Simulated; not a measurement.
## How much do the gradients of WO3 depend on the method?

Cell: a COD entry, ions relaxed with PBE at fixed cell.

Space group P4/ncc:1 (No. 130); a = 5.2885, c = 7.8626 Å.

```
site  Wyckoff  site symmetry       x       y       z
   W       4c            4..  0.5000  0.0000  0.2818
  O5       8f            ..2  0.2117  0.7883  0.2500
 O13       4c            4..  0.5000  0.0000  0.0056
```

One atom of each set is listed.

First run. Level of theory: DFT, PBE, plane waves and PAW, scalar-relativistic, 420 eV cutoff, Γ-centred 5×5×3 k-points, Fermi–Dirac smearing 0.02 eV.

```csv
site,V_zz (10²¹ V/m²),η
W,15.06,0.00
O5,4.62,0.43
O13,1.78,0.00
```

Second run. The same atoms and settings, except that the functional is r2SCAN and the cutoff is 500 eV.

(1) Given the first result, estimate the second.

## Answers

(1) 

| site | V_zz | η | change of V_zz |
| --- | --- | --- | --- |
| W | 15.96 | 0.00 | +0.90 |
| O5 | 4.93 | 0.38 | +0.31 |
| O13 | 1.92 | 0.00 | +0.14 |

The largest change of V_zz is on W, from 15.06 to 15.96. In per cent, |V_zz| changes by +6 on W, +7 to +8 on O (all sites that start above 0.5).

Without spin–orbit coupling the gradients at and beside W can be off by some per cent, at some sites by more.
For the second run: The largest force is 0.5 eV/Å, so the atoms aren't at the calculated equilibrium and relaxing them would move these values.

Of two timed runs behind this (inputs of 16 atoms), the shorter took 15 s of wall time and the longer 32 s, on 4 threads of Intel Xeon Platinum 8259CL (Skylake/Cascade Lake). Launch command: `dft run input.yaml --threads 4 --pin off --max-ram 8192MiB --backend cpu --events-out ev --progress --plain --runs-dir out`. The hosts were shared, so the times are rough. The program was a development build.
